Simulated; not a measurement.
# FeCu6GeS8, space group F-43m: a dry run that shows the plan

With the Python package of the program (0.2.0).

The cells in order, each with its output:

```python
import warnings

import dft as az

warnings.simplefilter("ignore", az.DeckWarning)
```

```python
cell = (
    az.Lattice.fcc(10.483148)
    .space_group(216)
    .atom("Fe", (0.0, 0.0, 0.0))
    .atom("Cu", (0.25, 0.25, 0.995107))
    .atom("Ge", (0.5, 0.0, 0.0))
    .atom("S", (0.12135033, 0.37864967, 0.62135033))
    .atom("S", (0.124843, 0.375157, 0.124843))
    .primitive()
    .moments(Fe=3.5)
)

calc = (
    cell.calculation()
    .functional(az.Functional.PBESOL, dispersion="d3bjatm")
    .basis(510)
    .kpoints(4, 4, 4)
    .occupations(az.OccupationsMethod.COLD, width=0.1)
    .spin("collinear")
    .hubbard("Fe", "d", u_eff=3.5)
)
session = calc.session()
print("features:", ", ".join(session.active_features))
print("SCF threshold (eV):", session.dr2_threshold)
planned = session.plan(dry_run=True)
told = planned.describe()
for name in ("ecut_ev", "ecutrho_ev", "n_bands", "nominal_top_band", "n_pw_range", "fft_dense", "fft_smooth", "n_sym_ops", "cell_volume_ang3"):
    print(f"{name:18s} {told[name]}")
print("irreducible k-points and weights")
for k, weight in zip(told.kpoints_frac, told.kweights):
    print(f"  {k[0]:8.4f} {k[1]:8.4f} {k[2]:8.4f}  {weight:.5f}")
```

    features: AnyPaw, Paw, PbeFamilyXc, PairwiseDispersion, Hubbard, HubbardAllElectronProjectors, GeneratedGeometry, FractionalOccupations, ColdSmearing, CollinearSpin
    SCF threshold (eV): 1e-07
    ecut_ev            510.0
    ecutrho_ev         2040.0
    n_bands            118
    nominal_top_band   96
    n_pw_range         [7488, 7631]
    fft_dense          [60, 60, 60]
    fft_smooth         [54, 60, 60]
    n_sym_ops          24
    cell_volume_ang3   288.01503547404457
    irreducible k-points and weights
        0.0000   0.0000   0.0000  0.01562
        0.0000   0.0000   0.2500  0.12500
        0.0000   0.0000  -0.5000  0.06250
        0.0000   0.2500   0.2500  0.09375
        0.0000   0.2500  -0.5000  0.37500
        0.0000   0.2500  -0.2500  0.18750
        0.0000  -0.5000  -0.5000  0.04688
        0.2500  -0.5000  -0.2500  0.09375

The structure comes from a database and needn't be a stable phase.

The run behind this (16 atoms in its input) took 1 s of wall time on one thread of Arm Neoverse V2. The host was shared, so the time is rough. The program was a development build.
